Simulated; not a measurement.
## Zone-centre phonons of CdTe at 20 GPa: input and output

Computed with an electronic-structure code, DFT PBEsol, scalar-relativistic, plane waves, PAW.

Launched with:
```bash
dft run input.yaml --threads 1 --pin off --max-ram 3072MiB --backend cpu --events-out ev --progress --plain --runs-dir out
```

Input (bare energies are in eV):
```yaml
crystal:
  lattice:
    - [0.0, 2.9755832913, 2.9755832913]
    - [2.9755832913, 0.0, 2.9755832913]
    - [2.9755832913, 2.9755832913, 0.0]
  atoms:
    - { symbol: Cd, position: [0.0, 0.0, 0.0] }
    - { symbol: Te, position: [0.75, 0.75, 0.75] }
basis:
  ecutwfc: 420
kpoints:
  mp_grid: { grid: [8, 8, 8] }
hamiltonian:
  xc: pbesol
scf:
  occupations: { method: fixed }
output:
  eigenvalues: true
phonons:
  method: dfpt
  dielectric: true
  rigid_motions: translations
  eigenvectors: true
```

Results section of the output:
```
--- Phonons (Γ-DFPT): 2 representative perturbations + reference, on 95 of 512 k-points (Σ response iterations 6) ---
  k mesh reduced under 4 symmetry operations, with k and −k counted as one. Each operation leaves every solved perturbation unchanged. A smaller set is not considered because the run solves the response ...
  ASR residual: 1.675e-4 → 0.000e0 eV/Å²; symmetrization residual: 2.965e-5 eV/Å²
  ASR residual per site (eV/Å²): 1.67e-4 1.14e-4
  Γ frequencies (cm⁻¹): 0.00 0.00 0.00 216.07 216.07 216.07
  ε∞ (high-frequency dielectric tensor):
        8.535366     0.000000     0.000000
        0.000000     8.535366     0.000000
        0.000000     0.000000     8.535366
  ε⁰ (static dielectric tensor: ions relaxed, cell fixed):
        9.481995     0.000000     0.000000
        0.000000     9.481995     0.000000
        0.000000     0.000000     9.481995
  ε⁰ − ε∞ (ionic part):
        0.946630     0.000000     0.000000
        0.000000     0.946630     0.000000
        0.000000     0.000000     0.946630
  softest optical mode at Γ: 216.07 cm⁻¹; the repairs (sum rule, projections) moved no ω² at Γ by more than (0.91 cm⁻¹)²
  Born effective charges Z* (e; rows j = field, columns β = displacement):
    site 0:
         1.68175    0.00000    0.00000
         0.00000    1.68175    0.00000
         0.00000   -0.00000    1.68175
    site 1:
        -1.68175   -0.00000   -0.00000
        -0.00000   -1.68175   -0.00000
        -0.00000    0.00000   -1.68175
  Z* charge neutrality: 3.667e-4 e pre-enforcement
  solved inside a basis spanned on kpoints, on 10×10×10 k-points transformed towards the longest dipole: ε∞ is read to err by 2.3e-2, Z* by 2.1e-2 e (field_mesh: kpoints solves on kpoints); Z* is corrected for ...
  optical modes at Γ without the LO–TO term, one row a degenerate level:
      ω (cm⁻¹) modes IR ((D/Å)²/amu)
        216.07      3             3.2755
  optical modes at Γ + LO–TO along q̂ = [1.0000, 0.0000, 0.0000]:
      ω (cm⁻¹) modes IR ((D/Å)²/amu)
        216.07      2             2.1836
        227.74      1             1.0918
  optical modes at Γ + LO–TO along q̂ = [0.0000, 1.0000, 0.0000]:
      ω (cm⁻¹) modes IR ((D/Å)²/amu)
        216.07      2             2.1836
        227.74      1             1.0918
  optical modes at Γ + LO–TO along q̂ = [0.0000, 0.0000, 1.0000]:
      ω (cm⁻¹) modes IR ((D/Å)²/amu)
        216.07      2             2.1836
        227.74      1             1.0918
```

The run took 2.1 min on 1 thread of Arm Neoverse V1, with other jobs on the host, peak memory 0.7 GiB.

Spin–orbit coupling is left out, which matters for heavy elements. The real crystal has changed phase below this pressure. The run warned that the force constants aren't converged on this k mesh, so the frequencies and all that is formed from them are rough.